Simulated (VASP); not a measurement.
Wanted: the native input for a VASP 6.6.1 run.

```
Task                   : electric field gradients
Functional             : PBE
Potentials or basis    : VASP PAW PBE potentials, release 64 (B, H)
Cutoff                 : 520 eV
k mesh                 : 7 × 5 × 5
Occupations            : fermi-dirac, width 0.02 eV
Spin                   : no spin polarisation
Dipole correction      : no
Further INCAR settings : ALGO = Normal; EDIFF = 1e-08; NBANDS = 26
```

The structure of BH3 lies in POSCAR:

```
BH3
1.0
    4.2905961820      0.0000000000      0.0000000000
    0.0000000000      6.1890635900      0.0000000000
   -2.7669789761      0.0000000000      5.5407877021
B H
4 12
Direct
    0.8575141900      0.4561902300      0.3553762900
    0.1424858100      0.9561902300      0.1446237100
    0.1424858100      0.5438097700      0.6446237100
    0.8575141900      0.0438097700      0.8553762900
    0.6132241000      0.3488219500      0.3286753700
    0.3867759000      0.8488219500      0.1713246300
    0.3867759000      0.6511780500      0.6713246300
    0.6132241000      0.1511780500      0.8286753700
    0.9121887900      0.5047556900      0.1896302900
    0.0878112100      0.0047556900      0.3103697100
    0.0878112100      0.4952443100      0.8103697100
    0.9121887900      0.9952443100      0.6896302900
    0.1411187800      0.3686134900      0.5240503300
    0.8588812200      0.8686134900      0.9759496700
    0.8588812200      0.6313865100      0.4759496700
    0.1411187800      0.1313865100      0.0240503300
```

The cell comes from a database or a generator and needn't be the stable form of this composition.

One way to write it, as run:

INCAR

```
  PREC = Accurate
  ENCUT = 520
  EDIFF = 1E-8
  ISMEAR = -1
  SIGMA = 0.02
  LREAL = F
  LASPH = T
  NELM = 100
  ALGO = Normal
  ISIF = 2
  LWAVE = F
  LCHARG = F
  GGA = PE
  LEFG = T
  NBANDS = 26
```

KPOINTS

```
Automatic mesh
0
Gamma
  7 5 5
```

Potentials or basis: VASP PAW PBE potentials, release 64 (B, H).

Command:

```bash
$ cat potpaw_PBE.64/B/POTCAR potpaw_PBE.64/H/POTCAR > POTCAR
$ mpirun -np 1 vasp_std > vasp.out
```

It gave:

* Pressure: 1.3 GPa
* Largest force: 0.139 eV/Å
* Band gap on the k mesh: 5.26 eV, indirect (least direct gap 5.35 eV)

Caveat: an odd mesh through Γ misses points on the zone boundary, where band edges often lie.

It took 4.2 min on 1 thread of Intel(R) Xeon(R) Platinum 8259CL CPU @ 2.50GHz (Skylake/Cascade Lake), with other jobs on the host, peak memory 0.34 GiB.
